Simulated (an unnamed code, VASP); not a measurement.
# TaGe2 in two plane-wave programs

One calculation is typed for both programs; each brings its own data sets. How far apart do they land? The cell is taken from a series of runs on this material, whose earlier steps may have relaxed, scaled, displaced or heated it; both programs get it as it stands.

Method: plane waves, with VASP 6.6.1 beside it; r2SCAN with rVV10, in the unnamed code.

### 1. The starting structure

It takes space group P6_222 (No. 180, hexagonal). Conventional cell: a = 4.938 Å, b = 4.938 Å, c = 6.730 Å, α = 90.00°, β = 90.00°, γ = 120.00°. Nearest to Ta lie 10 Ge at 2.66 to 2.87 Å. Ge has 5 Ge at 2.65 to 2.87 Å and 5 Ta at 2.66 to 2.87 Å nearest. Farther neighbours are not listed.

### 2. The unnamed code: relaxation of cell and atoms, r2SCAN with rVV10

The unnamed code runs on its default PAW (the set named soft_2) files.

The relaxed volume is the usual yardstick between codes: in a stiff, nearly cubic crystal its relative difference is about their pressure difference at one cell divided by the bulk modulus.

The input, input.yaml:

```yaml
crystal:
  lattice:
    - [4.938, 0.0, 0.0]
    - [-2.469, 4.2764334439, 0.0]
    - [0.0, 0.0, 6.73]
  atoms:
    - { symbol: Ta, position: [0.5, 0.0, 0.5] }
    - { symbol: Ta, position: [0.5, 0.5, 0.8333333333] }
    - { symbol: Ta, position: [0.0, 0.5, 0.1666666667] }
    - { symbol: Ge, position: [0.164, 0.328, 0.5] }
    - { symbol: Ge, position: [0.836, 0.164, 0.8333333333] }
    - { symbol: Ge, position: [0.672, 0.836, 0.1666666667] }
    - { symbol: Ge, position: [0.836, 0.672, 0.5] }
    - { symbol: Ge, position: [0.164, 0.836, 0.8333333333] }
    - { symbol: Ge, position: [0.328, 0.164, 0.1666666667] }
kpoints:
  mp_grid: { grid: [9, 9, 6] }
hamiltonian:
  xc: r2scan
  dispersion: rvv10
scf:
  occupations: { method: gaussian, width: 0.1 }
output:
  forces: true
  stress: true
  eigenvalues: true
relax:
  adjacent_minimum: "off"
  f_tol: 0.005
  max_steps: 60
  cell: { stress_tol: 0.03 }
```

Run with:

```bash
$ dft run input.yaml --threads 4 --pin off --max-ram 16384MiB --backend cpu --events-out ev --progress --plain --runs-dir out
```

Numbers of over 12 decimals in the logs are rounded to 6 here.

What it wrote:

```text
Engine: dft, aarch64-unknown-linux-gnu
Pseudopotentials: kind: paw
Pseudopotential: Ta, paw, valence charge 13, recommended cutoff 500 eV (meta_gga), Ta.paw
Pseudopotential: Ge, paw, valence charge 14, recommended cutoff 500 eV (meta_gga), Ge.paw
Functional definition: r2SCAN+rVV10
  parameter k0 = 0.174
  parameter k1 = 0.065
  parameter a1 = 4.9479
  exchange = r2scan_x(k0 = k0, k1 = k1, a1 = a1)
  correlation = r2scan_c + rvv10(11.95, 0.0093)
Crystal: 9 atoms, lattice volume = 142.118 Å³
Basis set: ecut = 500 eV, 3571 PW (Γ), exchange–correlation on 180×180×240 points (64 copies of the dense FFT grid, shifted against one another)
Bands: 74, of which v1, the nominal top of the filled ones, is band 62 counted from 1 (61 counted from 0)
Symmetry: 12 space group operations
Space group: P6222 (ITA 180), of the structure as read, at distance tolerance 5.2e-5 Å
k-points: 48 of 486 (time reversal used)
Non-local potential: Ta, projectors of the file, l = 0: 3, l = 1: 2, l = 2: 2, l = 3: 1
Non-local potential: Ge, projectors of the file, l = 0: 2, l = 1: 2, l = 2: 3, l = 3: 1
PAW form: soft (Blöchl's): semilocal exchange-correlation on the pseudo side does not see the compensation charge
rVV10 density: all electrons in the spheres
PAW frozen core: Ta, regenerated for the run's functional (the file was generated under x = pbe(κ = 0.804, μ = 0.219515), c = pbe(β = 0.066725))
PAW frozen core: Ge, regenerated for the run's functional (the file was generated under x = pbe(κ = 0.804, μ = 0.219515), c = pbe(β = 0.066725))
PAW one-centre angular grid: Ta, 590 points (default); XC on 160 Gauss nodes
PAW one-centre angular grid: Ge, 590 points (default); XC on 160 Gauss nodes
Initial density: superposition of atomic densities (neutral atoms: chi_scale 0, normalization atom), corrected by the library's trained network
Initial wavefunctions: pseudopotential atomic-orbital guess
Functional: x = r2scan, c = r2scan + rvv10(b = 11.95, C = 0.0093); τ floored in thin density (d = 2e-4 eV/Å³)
SCF iter   1: F=—  HF=-55636.719502 eV  |F-HF|=—  |Δ(HF+E_count)|=         —  Δρ=7.35e-3  dr2=2.38e-2  dr2_τ=5.89e-2  ethr=1.77e-3  ⟨swp⟩=5.8  Hψ=14495  notcnv=0  defer=4
preconditioner: auto → Kerker (q_TF=auto, 2.663 Å⁻¹)  [metal: Δε(μ)=0.027 eV  Ē_g=20.421 eV  σ=0.100 eV  W_gap=0.15  n_scr=40 (ndim 8)  ℏωp=31.0 eV  f_vac=0.000  D(μ)=4.23/eV (n_scr^D=22)]
SCF iter   2: F=—  HF=-55636.889294 eV  |F-HF|=—  |Δ(HF+E_count)|=   1.70e-1  Δρ=3.51e-3  dr2=6.26e-3  dr2_τ=6.27e-4  ethr=1.94e-5  ⟨swp⟩=2.0  Hψ=7252  notcnv=0  defer=286
SCF iter   3: F=—  HF=-55636.893860 eV  |F-HF|=—  |Δ(HF+E_count)|=   4.57e-3  Δρ=2.10e-3  dr2=2.66e-3  dr2_τ=2.33e-4  ethr=5.09e-6  ⟨swp⟩=1.2  Hψ=3303  notcnv=0  defer=286
SCF iter   4: F=—  HF=-55636.896315 eV  |F-HF|=—  |Δ(HF+E_count)|=   2.45e-3  Δρ=2.70e-4  dr2=6.78e-5  dr2_τ=2.14e-6  ethr=2.16e-6  ⟨swp⟩=2.0  Hψ=6075  notcnv=0  defer=286
SCF iter   5: F=—  HF=-55636.896381 eV  |F-HF|=—  |Δ(HF+E_count)|=   6.58e-5  Δρ=7.51e-5  dr2=9.73e-6  dr2_τ=4.00e-7  ethr=5.51e-8  ⟨swp⟩=2.0  Hψ=4199  notcnv=0  defer=286
SCF iter   6: F=—  HF=-55636.896390 eV  |F-HF|=—  |Δ(HF+E_count)|=   8.87e-6  Δρ=1.88e-5  dr2=5.09e-7  dr2_τ=1.66e-8  ethr=7.91e-9  ⟨swp⟩=2.0  Hψ=4207  notcnv=0  defer=286
SCF iter   7: F=-55636.896390 eV  HF=-55636.896390 eV  |F-HF|=4.35e-9  |Δ(HF+E_count)|=   3.05e-7  Δρ=3.80e-6  dr2=2.00e-8  dr2_τ=2.33e-9  ethr=8.13e-11  ⟨swp⟩=9.6  Hψ=16044  notcnv=0
SCF 1 converged in 7 iterations: F = -55636.896390 eV  dr2 = 2.00e-8
  greatest PAW one-centre occupation: 0.998 electrons in one spin orbital (limit 2), on the Ta atom at site 1 (counted from 0), in its partial waves of l = 0
relax step   1: F+E_penalty+E_count = -55636.89638996 eV  Δ(F+E_penalty+E_count) = +0.000e0 eV  max|allowed force component| = 6.234e-2 eV/Å  Δτ_max = 0.0000 Å  P = +1.036 GPa  Ω = 142.118 Å³  (7 SCF iters, dr2 threshold 1.00e-7 eV, accepted)
[...]
relax step   4: F+E_penalty+E_count = -55636.90076188 eV  Δ(F+E_penalty+E_count) = -1.642e-5 eV  max|allowed force component| = 1.221e-3 eV/Å  Δτ_max = 0.0001 Å  P = +0.002 GPa  Ω = 143.036 Å³  energy of the carried Pulay correction = -3.950e-4 eV  (4 SCF iters, dr2 threshold 8.89e-9 eV, accepted)
[...]
relax step   5: F+E_penalty+E_count = -55636.90117611 eV  Δ(F+E_penalty+E_count) = -4.142e-4 eV  max|allowed force component| = 1.207e-3 eV/Å  Δτ_max = 0.0000 Å  P = +0.004 GPa  Ω = 143.036 Å³  stress off target by 1.02e-2 GPa  SCF on the basis re-selected at this cell (its energy is not comparable with the rows above)  (5 SCF iters)
basis re-selected at this cell: Δ(F+E_penalty+E_count) = -4.142e-4 eV, ΔP = +0.002 GPa vs the last step (what re-selecting the basis moved, of the pressure what is left beyond the Pulay correction that the steps carried, after the strain that the cell walked since its last selection, with what the two solves' SCF thresholds leave and, on support functions, any second-order correction that the steps lacked; it is no m [...]
SCF converged after 5 iterations
Free energy (F): -55636.901176 eV
Harris-Foulkes:  -55636.901176 eV  (|F-HF|=0.00e0)
Internal energy: -55636.880531 eV  (E = F + TS)
E sigma→0 (E₀):  -55636.890853 eV
Entropy (-TS):   -0.020645 eV (-2.294 meV/atom)
Fermi energy:    16.641558 eV
--- Per-component energies (eV) ---
  E_band       = -751.260398
  E_kinetic    = 1780.481581
  E_local      = -13447.105653  (includes V_loc(G=0)·N_el)
  E_nonlocal   = 2564.613645
  E_hartree    = 5846.801028
  E_xc         = -1020.962629
  E_vxc        = -1084.258618  (∫ρ·V_xc dr)
  E_paw        = -37474.109609  (= ΣΔE_a)
  E_vpaw       = -2315.742121  (= ΣTr[D̂ρ^β])
  E_aug_tail   = 0.000387  (compensation charges beyond the density's cutoff)
  E_vtau       = 57.148402  (kinetic-family band-sum trace: ∫τ·v_τ [+ j·A + Jᵃ·Aᵃ] dr)
  E_ewald      = -13877.815846
  E_core_change = -8.783435  (= ΣΔE_core)
  E_smearing   = -0.020645  (= −TS)
  E_closure    = 0.000000  (closes the sum)
  Σ components = -55636.901176   (vs F -55636.901176, Δ=0.00e0)
--- Forces (eV/Å), atoms counted from 1 ---
  atom   1  Ta    -0.00000000     0.00000000     0.00000000
  atom   2  Ta    -0.00000000     0.00000000    -0.00000000
  atom   3  Ta     0.00000000    -0.00000000    -0.00000000
  atom   4  Ge     0.00000000     0.00120695     0.00000000
  atom   5  Ge    -0.00104525     0.00060347    -0.00000000
  atom   6  Ge    -0.00104525    -0.00060347     0.00000000
  atom   7  Ge    -0.00000000    -0.00120695    -0.00000000
  atom   8  Ge     0.00104525    -0.00060347     0.00000000
  atom   9  Ge     0.00104525     0.00060347    -0.00000000
  max |Σ_I F_I| component: 3.19e-17 eV/Å
--- Stress (GPa, compression-positive) ---
        0.000852       0.000000       0.000000
       -0.000000       0.000852      -0.000000
        0.000000      -0.000000       0.010224
  P = ⅓ Tr σ = 0.0040 GPa (0.040 kbar)
--- Band table (eV; the first three rows and the last of 48) ---
  k-point 0: bands = [... 58 lower, 14.1553, 14.2617, 14.2617, 14.8462, 17.7003, 19.3082, 19.5920, 19.5920, ... 8 higher]
  k-point 1: bands = [... 58 lower, 14.3557, 14.4185, 14.7746, 15.0295, 17.9489, 19.0317, 19.6172, 19.6326, ... 8 higher]
  k-point 2: bands = [... 58 lower, 14.3866, 14.5111, 14.6258, 16.5377, 18.2290, 18.7617, 19.4190, 19.7537, ... 8 higher]
  k-point 47: bands = [... 58 lower, 15.8081, 15.8081, 16.5564, 16.5564, 17.6264, 18.7208, 18.7521, 18.7521, ... 8 higher]
--- Relaxed structure (4 steps of the walk, 3 accepted, 1 SCFs on fresh bases) ---
  F+E_penalty+E_count = -55636.90117611 eV   max|allowed force component| = 1.207e-3 eV/Å   (the final SCF, on the basis selected at the relaxed cell)
  cell:  # Å, volume = 143.0359 Å³
    - [4.955305, 0, 0]
    - [-2.477653, 4.291420, 2.3334803758835783e-19]
    - [0, 3.6722944799059846e-19, 6.726261]
  atoms:
    - { symbol: Ta, position: [0.500000, 0, 0.500000] }
    - { symbol: Ta, position: [0.500000, 0.500000, 0.833333] }
    - { symbol: Ta, position: [0, 0.500000, 0.166667] }
    - { symbol: Ge, position: [0.163441, 0.326881, 0.500000] }
    - { symbol: Ge, position: [0.836559, 0.163441, 0.833333] }
    - { symbol: Ge, position: [0.673119, 0.836559, 0.166667] }
    - { symbol: Ge, position: [0.836559, 0.673119, 0.500000] }
    - { symbol: Ge, position: [0.163441, 0.836559, 0.833333] }
    - { symbol: Ge, position: [0.326881, 0.163441, 0.166667] }
```

Elapsed: 1.9 min, on 4 threads of Arm Neoverse V2, shared host; peak memory 1.2 GiB.

(Part 1 of 2 ends here.)

[Lines on the potential files, build, host, timing and source positions are cut from VASP's logs without a mark.]

[Logs are printed without paths, hosts, clocks, repeated set-up lines and the standing remarks that a program may print on its own settings, such as how far it seeks lower states.]

[Hosts, paths, dates, database ids (printed as entryN), source tags and the programs' standing remarks are cut or masked in the printed files.]

[VASP runs that did not converge can be left out without a line of their own.]
